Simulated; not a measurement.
**Si: S on a Si site**

The calculation used DFT PBE, scalar-relativistic, plane waves, PAW. (420 eV cutoff, 3×3×3 k-mesh, Gaussian smearing of 0.01 eV, collinear spin in charge +1 alone)

Host crystal, relaxed:

```xyz
2
Lattice="0.0000 2.7350 2.7350 2.7350 0.0000 2.7350 2.7350 2.7350 0.0000" Properties=species:S:1:pos:R:3 pbc="T T T"
Si    4.1026    4.1026    4.1026
Si    2.7350    2.7350    2.7350
```

Supercell of 32 atoms, rows in host cell vectors: -1 3 -1; 3 -1 -1; -1 -1 -1. Atoms relax at the host's cell from a start displaced at random by 0.06 Å near the defect, so other minima may exist. The cell is small, so energies carry finite-size errors of tenths of an eV. The host's Kohn–Sham gap is 0.61 eV. Atoms are taken from and returned to the elements' standard states. Charged cells are corrected for image charges with the computed static dielectric tensor (mean 13.0) and aligned with the host's potential at far atoms (alignment terms reach 0.08 eV; the program doubts the alignment in some charges, where it is up to 0.08 eV). No band-filling term is added, and the Fermi level counts from the host's valence band top.

Defect: S on a Si site set at (0.750, 0.750, 0.750) of the host cell. Before relaxation its nearest neighbours are 4 Si at 2.37 Å.

```json
{"charge": "+2", "E_f at the valence band top (eV)": "0.76", "over the neutral state (eV)": "-0.49", "moment (μB)": "0.00", "largest move (Å)": "0.06", "atoms near the site": "4 Si at 2.43 Å"}
{"charge": "+1", "E_f at the valence band top (eV)": "0.85", "over the neutral state (eV)": "-0.41", "moment (μB)": "0.93", "largest move (Å)": "0.09", "atoms near the site": "3 Si at 2.45 Å, 1 Si at 2.46 Å"}
{"charge": "0", "E_f at the valence band top (eV)": "1.26", "over the neutral state (eV)": "0.00", "moment (μB)": "0.00", "largest move (Å)": "0.10", "atoms near the site": "4 Si at 2.47 Å"}
```

Among the charges computed the stable one is +2 at the valence band top, changing to +1 at 0.08 eV, changing to 0 at 0.41 eV. In charge +1 the cell has partly filled bands: a level of the defect may be part filled, the carrier may sit in the host's bands, or levels may cross between the k points, so transitions that involve it are doubtful. Without the alignment that the program doubts, the level (+2/+1) would lie at -0.02 eV, outside the gap, so these runs don't decide whether the defect changes charge there. Fractional moments come from partly filled bands of the small cell.

Cost: 4 runs of about 44 core-minutes in all, on Intel Xeon Processor @ 2.10GHz (Emerald Rapids) (shared hosts).